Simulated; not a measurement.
Runs of the program on ZrSeS. It takes space group P3m1 (No. 156, trigonal). Conventional cell: a = 3.750 Å, b = 3.750 Å, c = 6.235 Å, α = 90.00°, β = 90.00°, γ = 120.00°. Zr (site symmetry 3m) is surrounded by 3 S at 2.57 Å and 3 Se at 2.70 Å. Around Se (site symmetry 3m) lie 3 Zr at 2.70 Å. S (site symmetry 3m) has 3 Zr at 2.57 Å as nearest neighbours. The cell comes from a database or a generator and needn't be the stable form of this composition.

```tsv
task	level	potentials or basis	U	k mesh	cutoff (eV)	smearing	basis error allowed	gap on the mesh (eV)	pressure (GPa)	largest force (eV/Å)
band structure	PBEsol	all-electron LAPW, scalar-relativistic	-	8 × 8 × 5	213	fermi-dirac 0.05 eV	0.002 eV/atom	0.65	-2.4	0.18
density of states	PBEsol+U	all-electron LAPW, scalar-relativistic	Zr d U = 4 eV	8 × 8 × 5	213	fermi-dirac 0.05 eV	0.002 eV/atom	1.31	1.0	0.12
band structure	r2SCAN	all-electron LAPW, scalar-relativistic	-	8 × 8 × 5	213	fermi-dirac 0.05 eV	0.002 eV/atom	1.02	0.0	0.02
phonons	PBEsol	all-electron LAPW, scalar-relativistic	-	8 × 8 × 5	229	fermi-dirac 0.05 eV	0.002 eV/atom	0.65	-	0.18
density of states	PBEsol+U	all-electron LAPW, scalar-relativistic	Zr d U = 8 eV	8 × 8 × 5	213	fermi-dirac 0.05 eV	0.002 eV/atom	2.40	(a)	0.51
dielectric tensor	PBEsol	all-electron PAW datasets made for the crystal	-	8 × 8 × 5	360	fixed	-	0.65	-	-
band structure	PBEsol	all-electron PAW datasets made for the crystal	-	8 × 8 × 5	320	fermi-dirac 0.05 eV	-	0.65	-2.4	0.18
density of states	PBEsol+U	all-electron LAPW, scalar-relativistic	Zr d U = 2 eV	8 × 8 × 5	213	fermi-dirac 0.05 eV	0.002 eV/atom	0.93	-0.8	0.04
single point	PBEsol	all-electron LAPW, scalar-relativistic	-	5 × 5 × 3	213	fermi-dirac 0.03 eV	0.002 eV/atom	0.68	-2.3	0.18
band structure	PBEsol	all-electron LAPW, non-relativistic	-	8 × 8 × 5	213	fermi-dirac 0.05 eV	0.002 eV/atom	0.57	(b)	0.15
band structure	LDA	all-electron LAPW, scalar-relativistic	-	8 × 8 × 5	212	fermi-dirac 0.05 eV	0.002 eV/atom	0.61	-4.4	0.33
```

Alike in all rows: no spin polarisation; cell as given.

Fill in the values left out.

(a) 5.2; (b) -2.0.

Caveats: this functional lacks dispersion, which binds the layers, so the pressure and a relaxed spacing across them are unreliable (some runs); an odd mesh through Γ misses points on the zone boundary, where band edges often lie (some runs); U is the effective U less J, on atomic orbitals that reach past the spheres (some runs); the gap is small at this level, which inflates the dielectric constant (some runs); relativity is left out, which matters for the heavier elements (some runs).

A k mesh can miss the band edges, and the runs leave out spin-orbit coupling on Se, Zr.

Not every run made on this cell is shown here.

Timing: 11 timed runs behind this took 2.4 to 78 s of wall time each (median 23 s), on 2 threads of various AMD EPYC, Arm Neoverse and Intel Xeon processors. Of these: PBEsol single point (3 atoms), 2.4 s; LDA band structure (3 atoms), 15 s; PBEsol band structure (3 runs, 3 atoms), 16 to 19 s each; r2SCAN band structure (3 atoms), 23 s; PBEsol phonon run, 78 s. Launch command of the longest: `dft run input.yaml --threads 2 --pin off --max-ram 8192MiB --backend cpu --events-out ev --progress --plain --runs-dir out`. Each time covers all that its run computed. The hosts were shared, so the times are rough. The program was a development build.
